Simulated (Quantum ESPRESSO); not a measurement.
Cu3N in Quantum ESPRESSO: the effect of exact exchange

The system is Cu3N.

```
Cu N
1.0
     3.80700    0.00000    0.00000
     0.00000    3.80700    0.00000
     0.00000    0.00000    3.80700
Cu N
3 1
Direct
  0.00000 0.00000 0.50000
  0.00000 0.50000 0.00000
  0.50000 0.00000 0.00000
  0.00000 0.00000 0.00000
```

Alike in all runs:

```yaml
Program: Quantum ESPRESSO 7.5
Task: single point
Functional: r2SCAN-X
Potentials_or_basis: SG15 PBE 1.2
Cutoff: 1197 eV
Density_cutoff: 4789 eV
k_mesh: 2 × 2 × 2
Occupations: fermi-dirac, width 0.05 eV
Spin: no spin polarisation
```

```tsv
exact exchange	gap on the mesh (eV)
0.05	0.49
0.1	0.83
0.15	1.18
0.25	1.89
0.35	?
0.5	3.74
```

What does the run with exact exchange 0.35 give?

gap on the mesh 2.62 eV.

Worked out: A straight line through the other rows of the gap on the mesh, of slope 7.24 eV per unit of exact exchange, gives 2.64 eV, against the run's 2.62.

Caveats: all runs use coarse meshes; the mesh is coarse for exact exchange, which widens gaps.

A k mesh can miss the band edges.

Run times: 6 timed runs behind this (r2SCAN-X single point; inputs of 4 atoms) needed 6 to 9.9 min of wall time each (median 7.2 min), on 2 MPI ranks of Arm Neoverse V1. Launch command: `OMP_NUM_THREADS=1 mpirun -n 2 pw.x -in pw.in > pw.out`. The hosts were shared with other jobs, which can slow a run.
